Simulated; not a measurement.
## How much do the gradients of CaF2 with a Ca vacancy depend on the method?

Cell: a supercell of CaF2 (fluorite type, Fm-3m) built from a measured structure from the Crystallography Open Database (COD), with the ions relaxed around the defect (PBE).

```yaml
crystal:
  lattice:
    - [0.00000, 5.46200, 5.46200]
    - [5.46200, 0.00000, 5.46200]
    - [5.46200, 5.46200, 0.00000]
  atoms:
    - { symbol: Ca, position: [0.00000, 0.00000, 0.50000] }
    - { symbol: Ca, position: [0.00000, 0.50000, 0.00000] }
    - { symbol: Ca, position: [0.00000, 0.50000, 0.50000] }
    - { symbol: Ca, position: [0.50000, 0.00000, 0.00000] }
    - { symbol: Ca, position: [0.50000, 0.00000, 0.50000] }
    - { symbol: Ca, position: [0.50000, 0.50000, 0.00000] }
    - { symbol: Ca, position: [0.50000, 0.50000, 0.50000] }
    - { symbol: F, position: [0.13192, 0.13192, 0.13192] }
    - { symbol: F, position: [0.13192, 0.13192, 0.60423] }
    - { symbol: F, position: [0.13192, 0.60423, 0.13192] }
    - { symbol: F, position: [0.12832, 0.62389, 0.62389] }
    - { symbol: F, position: [0.60423, 0.13192, 0.13192] }
    - { symbol: F, position: [0.62389, 0.12832, 0.62389] }
    - { symbol: F, position: [0.62389, 0.62389, 0.12832] }
    - { symbol: F, position: [0.62389, 0.62389, 0.62389] }
    - { symbol: F, position: [0.37611, 0.37611, 0.37611] }
    - { symbol: F, position: [0.37611, 0.37611, 0.87168] }
    - { symbol: F, position: [0.37611, 0.87168, 0.37611] }
    - { symbol: F, position: [0.39577, 0.86808, 0.86808] }
    - { symbol: F, position: [0.87168, 0.37611, 0.37611] }
    - { symbol: F, position: [0.86808, 0.39577, 0.86808] }
    - { symbol: F, position: [0.86808, 0.86808, 0.39577] }
    - { symbol: F, position: [0.86808, 0.86808, 0.86808] }
```

Sites (sets of like atoms) are named by element and the number of their first atom in this list.

First run. The numbers come from a DFT calculation (PBE, plane waves and PAW, scalar-relativistic, collinear spin, 420 eV cutoff, Γ-centred 3×3×3 k-points, Fermi–Dirac smearing 0.01 eV). Start moments as typed (μB): 0 0 0 0 0 0 0 0.5 0.5 0.5 0 0.5 0 0 0 0 0 0 0.5 0 0.5 0.5 0.5 by atom.

```
site  atom  V_zz (10²¹ V/m²)     η  m (μB)
 Ca1     1              0.90  0.11    0.00
  F8     8              6.28  0.00    0.19
 F11    11              1.22  0.00    0.06
```

Second run. The same atoms and settings, except that the functional is r2SCAN and the cutoff is 500 eV.

(1) Given the first result, estimate the second.

## Answers

(1) 

| site | atom | V_zz | η | change of V_zz | m (μB) |
| --- | --- | --- | --- | --- | --- |
| Ca1 | 1 | 0.85 | 0.10 | -0.05 | 0.00 |
| F8 | 8 | 7.88 | 0.00 | +1.60 | 0.20 |
| F11 | 11 | 1.40 | 0.00 | +0.18 | 0.06 |

The largest change of V_zz is on F8, from 6.28 to 7.88. In per cent, |V_zz| changes by +25 on F (all sites that start above 2). Sites without a gradient aren't listed.

The defect repeats with the cell of 23 atoms, so it feels its images: sites between two images don't show the values beside a lone defect, and zeros or small values of η there can come from the images' arrangement. The relaxation keeps the symmetry of the vacancy's site, so distortions that break it, Jahn–Teller ones too, aren't explored. The defect cell has no gap above 0.1 eV on its mesh, so the values can hang on the smearing and the k-mesh.
For the second run: The program didn't check the stability of this electronic state in full, so a lower one may lie near.

Timing: of two timed runs behind this (inputs of 23 atoms), the shorter needed 49 s of wall time and the longer 55 s, on one thread of Intel Xeon 6975P-C (Granite Rapids). Launch command: `dft run input.yaml --threads 1 --pin off --max-ram 3072MiB --backend cpu --events-out ev --progress --plain --runs-dir out`. The hosts were shared, and the program was a development build.
